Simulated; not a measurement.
A plane-wave DFT run (scalar-relativistic PAW potentials unless the input names others): input and command.

```yaml
crystal:
  lattice:
    - [3.7348089222, 0.0, 0.0]
    - [-1.8674044611, 3.234439405, 0.0]
    - [0.0, 0.0, 4.888416]
  atoms:
    - { symbol: Ca, position: [0.0, 0.0, 0.0] }
    - { symbol: Si, position: [0.3333333333, 0.6666666667, 0.376447214] }
    - { symbol: Si, position: [0.6666666667, 0.3333333333, 0.623552786] }
basis:
  ecutwfc: 420
kpoints:
  mp_grid: { grid: [12, 12, 8] }
hamiltonian:
  xc: pbe
  hubbard: { sites: [{ species: Ca, l: p, u_eff: -5.0 }] }
scf:
  occupations: { method: gaussian, width: 0.1 }
  max_iter: 60
output:
  forces: true
  eigenvalues: true
  stress: true
```

```bash
dft run input.yaml --threads 1 --pin off --max-ram 1331MiB --backend cpu --events-out ev --progress --plain --runs-dir out
```

Abridged log:
```
Basis set: ecut = 420 eV, 1181 PW (Γ), exchange–correlation on 50×50×72 points (8 copies of the dense FFT grid, shifted against one another)
Bands: 13, of which v1, the nominal top of the filled ones, is band 9 counted from 1 (8 counted from 0)
Symmetry: 12 space group operations
k-points: 131 of 1152
SCF iter   1: F=—  HF=-3092.650015 eV  |F-HF|=—  |Δ(HF+E_count)|=         —  Δρ=3.83e-2  dr2=2.30e0  ethr=3.10e-3  ⟨swp⟩=7.1  Hψ=12135  notcnv=0
SCF iter   2: F=—  HF=-3091.559099 eV  |F-HF|=—  |Δ(HF+E_count)|=    1.09e0  Δρ=1.97e-2  dr2=4.71e-1  ethr=3.10e-3  ⟨swp⟩=3.9  Hψ=4673  notcnv=0  defer=1
SCF iter   3: F=—  HF=-3091.337159 eV  |F-HF|=—  |Δ(HF+E_count)|=   2.22e-1  Δρ=3.97e-3  dr2=8.48e-3  ethr=2.61e-3  ⟨swp⟩=2.9  Hψ=2953  notcnv=0  defer=1
SCF iter   4: F=—  HF=-3091.336309 eV  |F-HF|=—  |Δ(HF+E_count)|=   8.50e-4  Δρ=1.08e-3  dr2=4.94e-4  ethr=4.71e-5  ⟨swp⟩=2.6  Hψ=3990  notcnv=0  defer=1
SCF iter   5: F=—  HF=-3091.336224 eV  |F-HF|=—  |Δ(HF+E_count)|=   8.46e-5  Δρ=1.51e-4  dr2=3.91e-5  ethr=2.74e-6  ⟨swp⟩=2.0  Hψ=2746  notcnv=0  defer=1
SCF iter   6: F=—  HF=-3091.336218 eV  |F-HF|=—  |Δ(HF+E_count)|=   6.27e-6  Δρ=4.32e-5  dr2=1.77e-6  ethr=2.17e-7  ⟨swp⟩=2.0  Hψ=2184  notcnv=0  defer=1
SCF iter   7: F=-3091.336218 eV  HF=-3091.336217 eV  |F-HF|=2.30e-8  |Δ(HF+E_count)|=   2.54e-7  Δρ=9.94e-6  dr2=3.01e-8  ethr=5.56e-10  ⟨swp⟩=4.0  Hψ=8898  notcnv=0
SCF 1 converged in 7 iterations: F = -3091.336218 eV  dr2 = 3.01e-8
SCF converged after 7 iterations
Free energy (F): -3091.336218 eV
Harris-Foulkes:  -3091.336217 eV  (|F-HF|=2.30e-8)
Internal energy: -3091.334590 eV  (E = F + TS)
E sigma→0 (E₀):  -3091.335404 eV
Entropy (-TS):   -0.001627 eV (-0.542 meV/atom)
Fermi energy:    8.942268 eV
--- Forces (eV/Å), atoms counted from 1 ---
  atom   1  Ca     0.00000000     0.00000000     0.00000000
  atom   2  Si     0.00000000     0.00000000     2.19320557
  atom   3  Si     0.00000000     0.00000000    -2.19320557
--- Stress (GPa, compression-positive) ---
        9.387893       0.000000       0.000000
        0.000000       9.387893       0.000000
        0.000000       0.000000       2.597243
  P = ⅓ Tr σ = 7.1243 GPa (71.243 kbar)
Occupation matrices written to <dir>
```

Question: What is wrong with this input?

Answer: The fault is an enormous or negative U (hamiltonian.hubbard: not typed → {"sites": [{"species": "Ca", "l": "p", "u_eff": -5.0}]}, the first being the value of the sound run). Setting it back cures it. The run converged all the same, with an energy at zero smearing 767 meV/atom below the reference's (the Hamiltonian itself differs), pressure 7.12 GPa, largest force 2.193 eV/Å, no gap on the mesh, so convergence alone doesn't show that an input is right. A reference run from the same start on usual settings converged with pressure 6.80 GPa, largest force 2.440 eV/Å, no gap on the mesh.

Cost: of two timed runs behind this (inputs of 3 atoms), the shorter needed 3.6 s of wall time and the longer 4.7 s, on one thread (processor not recorded). For example: PBE single point, 3.6 s. The program was a development build.
